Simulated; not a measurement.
Density of states of Zr3Ag (Pm-3m, a = 4.398 Å, b = 4.398 Å, c = 4.398 Å, α = 90.00°, β = 90.00°, γ = 90.00°), in states per eV and primitive cell, averaged over bins of 0.3 eV. All numbers below come from DFT r2SCAN, scalar-relativistic, plane waves, PAW.

Cutoff 500 eV; k points 10×10×10 on the computed 4-atom cell (Γ-centred); Gaussian smearing, width 0.10 eV; no spin polarisation.

The cell is relaxed at this level. The states (both spins) are summed by tetrahedra on a 15×15×15 mesh at the self-consistent density. Energies are bin centres; the table starts no lower than −8 eV and ends at 6 eV, or lower where the solved bands end.

It is a metal at this level.

```csv
E − E_F (eV),total,Zr 4d,Ag 4d,Zr 5s,Ag 5s
-6.20,0.13,0.00,0.00,0.09,0.03
-5.90,0.26,0.01,0.00,0.17,0.06
-5.60,0.42,0.01,0.04,0.24,0.10
-5.30,4.45,0.43,3.30,0.48,0.17
-5.00,23.57,1.39,21.10,0.71,0.20
-4.70,6.17,0.16,5.66,0.20,0.10
-4.40,0.74,0.05,0.24,0.26,0.15
-4.10,1.15,0.27,0.20,0.33,0.31
-3.80,2.28,0.73,0.24,0.43,0.79
-3.50,1.00,0.43,0.04,0.15,0.34
-3.20,0.85,0.46,0.03,0.23,0.09
-2.90,1.70,0.96,0.06,0.48,0.14
-2.60,2.53,1.45,0.06,0.76,0.17
-2.30,0.94,0.44,0.05,0.38,0.02
-2.00,1.45,0.93,0.07,0.37,0.01
-1.70,3.33,2.23,0.17,0.74,0.03
-1.40,3.40,2.66,0.14,0.40,0.04
-1.10,5.02,4.16,0.19,0.43,0.03
-0.80,4.89,4.29,0.19,0.15,0.04
-0.50,5.15,4.44,0.18,0.19,0.04
-0.20,5.79,4.90,0.21,0.26,0.05
0.10,5.03,4.01,0.11,0.28,0.06
0.40,3.17,2.51,0.07,0.20,0.02
0.70,3.90,3.46,0.07,0.15,0.01
1.00,6.09,5.51,0.09,0.16,0.01
1.30,2.63,2.25,0.05,0.11,0.01
1.60,2.87,2.31,0.05,0.24,0.04
```

The columns after the total are the main Löwdin projections on the occupied valence shells of the potentials; 2 others are left out. The rest of the total lies in those, in shells that are empty in the free atom, which aren't projected, and between the atoms.

Time and hardware: 3 timed runs behind this took 11 s to 2.7 min of wall time each, on 1 to 4 threads of Arm Neoverse V1 (where recorded). Of these: r2SCAN single point, 2.7 min on one thread. Launch command of the longest: `dft run input.yaml --threads 1 --pin off --max-ram 2560MiB --backend cpu --events-out ev --progress --plain --runs-dir out`. Some hosts were shared, so the times are rough. The program was a development build.
